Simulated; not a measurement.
Point defect: O interstitial in GeSe2

Level of theory: DFT PBE, scalar-relativistic, plane waves, PAW. Run with 420 eV cutoff, 2×2×2 k-mesh, Gaussian smearing of 0.01 eV, no spin polarisation.

Host crystal, relaxed:

```
Ge Se
1.0
    -3.02121    3.02121    4.85142
     3.02121   -3.02121    4.85142
     3.02121    3.02121   -4.85142
Ge Se
2 4
Cartesian
  0.0000 3.0212 2.4257
  0.0000 0.0000 0.0000
  1.5106 1.6014 3.6386
  1.6014 -1.5106 6.0643
  1.4198 4.5318 1.2129
  1.5106 1.4198 -1.2129
```

Supercell of 30 atoms, rows in host cell vectors: 1 1 0; 0 2 1; 2 1 2. Atoms relax at the host's cell from a start displaced at random by 0.06 Å near the defect, so other minima may exist. The cell is small, so energies carry finite-size errors of tenths of an eV. The host's Kohn–Sham gap is 1.61 eV. Atoms are taken from and returned to the elements' standard states.

Defect: O interstitial at (0.250, 0.750, 0.500) of the host cell.

(1) What is the formation energy of the neutral defect?

(2) Does the neutral defect carry a moment, and how do its surroundings relax?

Answers

(1) 0.18 eV.

(2) The neutral run had no spin polarisation, so a moment wasn't tested. The nearest neighbours before are 4 Se at 2.51 Å; after relaxation the atoms near the site are 1 Se at 1.68 Å, 1 Se at 3.00 Å; the largest move is 1.26 Å.

Run times: 5 of the runs behind this (inputs of 2 to 31 atoms) took 1.4 s to 27 min of wall time each (median 19 s), on 1 to 4 threads of Arm Neoverse V1 or Intel Xeon at 2.5 GHz (Skylake/Cascade Lake), where recorded. Some machines were shared with other jobs. The program was a development build.
